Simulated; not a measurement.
# A run on Al₃Ru₂ that went wrong

Intended: Al₃Ru₂, r2SCAN, plane waves and PAW. The input:

```yaml
crystal:
  lattice:
    - [-1.538900875, 1.538900875, 7.14310203]
    - [1.538900875, -1.538900875, 7.14310203]
    - [1.538900875, 1.538900875, -7.14310203]
  atoms:
    - { symbol: Al, position: [0.0, 0.0, 0.0] }
    - { symbol: Al, position: [0.80618462, 0.80618462, 0.0] }
    - { symbol: Al, position: [0.19381538, 0.19381538, 0.0] }
    - { symbol: Ru, position: [0.60586857, 0.60586857, 0.0] }
    - { symbol: Ru, position: [0.39413143, 0.39413143, 0.0] }
basis:
  ecutwfc: 500
kpoints:
  mp_grid: { grid: [16, 16, 16] }
hamiltonian:
  xc: r2scan
scf:
  occupations: { method: gaussian, width: 0.1 }
  max_iter: 12
  convergence: { dr2_threshold: "1e-19 eV" }
output:
  forces: true
  stress: true
  eigenvalues: true
```

Command:

```bash
dft run input.yaml --threads 1 --pin off --max-ram 2560MiB --backend cpu --events-out ev --progress --plain --runs-dir out
```

The program printed (HF is the Harris–Foulkes energy, dr2 the density residual in eV):

```text
basis.fft_grid_basis auto: the FFT boxes are laid along the combinations [[1, 0, 1], [0, 1, 1], [0, 0, 1]] of the cell's own vectors, 3.078, 3.078 and 7.467 Å long. The dense box has 24×24×60 points. Along the cell's own vectors, as sized, it would have 60×60×60, 6.25 times as many. Of the 16 symmetry operations that the crystal satisfies within crystal.symmetry.tolerance (time reversal apart …
Pseudopotential: Al, paw, valence charge 3, recommended cutoff 500 eV (meta_gga)
Pseudopotential: Ru, paw, valence charge 16, recommended cutoff 500 eV (meta_gga)
Crystal: 5 atoms, lattice volume = 67.666 Å³
Basis set: ecut = 500 eV, 1735 PW (Γ), FFT grids on a1+a3, a2+a3, a3, exchange–correlation on 96×96×240 points (64 copies of the dense FFT grid, shifted against one another)
Bands: 26, of which v1, the nominal top of the filled ones, is band 21 counted from 1 (20 counted from 0)
Symmetry: 16 space group operations
Space group: I4/mmm (ITA 139), of the structure as read, at distance tolerance 4.1e-5 Å
k-points: 349 of 4096
PAW frozen core: Al, regenerated for the run's functional (the file was generated under x = pbe(κ = 0.804, μ = 0.2195), c = pbe(β = 0.0667))
PAW frozen core: Ru, regenerated for the run's functional (the file was generated under x = pbe(κ = 0.804, μ = 0.2195), c = pbe(β = 0.0667))
Initial density: superposition of atomic densities, corrected by the library's trained network
SCF iter   1: HF=-13406.448750 eV  Δρ=8.25e-3  dr2=5.27e-2  dr2_τ=6.14e-2
SCF iter   2: HF=-13406.490422 eV  Δρ=5.24e-3  dr2=1.73e-2  dr2_τ=9.12e-4
SCF iter   3: HF=-13406.486614 eV  Δρ=1.55e-3  dr2=2.79e-3  dr2_τ=3.86e-4
SCF iter   4: HF=-13406.486006 eV  Δρ=4.46e-4  dr2=9.80e-5  dr2_τ=7.41e-6
   ...
SCF iter  10: HF=-13406.485983 eV  Δρ=7.06e-8  dr2=3.22e-12  dr2_τ=3.13e-13
SCF iter  11: HF=-13406.485983 eV  Δρ=3.39e-8  dr2=1.10e-12  dr2_τ=1.17e-13
SCF iter  12: HF=-13406.485983 eV  Δρ=1.00e-8  dr2=8.86e-14  dr2_τ=1.54e-15
Error: did not converge after 12 iterations: dr2 = 8.86e-14 (threshold 1.00e-19), under the density mixer `msr1`, which `scf.mixing.algorithm: auto` chose by the deck's other keys (type `scf.mixing.algorithm: msr1` to keep it); raise `scf.max_iter`, which need not help a stalled SCF …
```

**Question.** Which fault does the input hold?
A. Spin-orbit coupling without non-collinear spin
B. Plain mixing at a large step in a long cell
C. Two atoms' positions swapped
D. Lattice vectors in bohr read as angstrom
E. An SCF threshold too tight for the iterations allowed

**Answer.** E. The residual can't fall so far within the iterations allowed. The cure is the default threshold.

Mended input, as a difference:

```diff
 scf:
-  max_iter: 12
-  convergence: { dr2_threshold: "1e-19 eV" }
```

The mended run converges, with a largest force of 0.009 eV/Å, a pressure of -0.22 GPa.

The mended run took 76 s on 1 thread of Intel(R) Xeon(R) Platinum 8259CL CPU @ 2.50GHz (Skylake/Cascade Lake), with other jobs on the host, peak memory 0.96 GiB.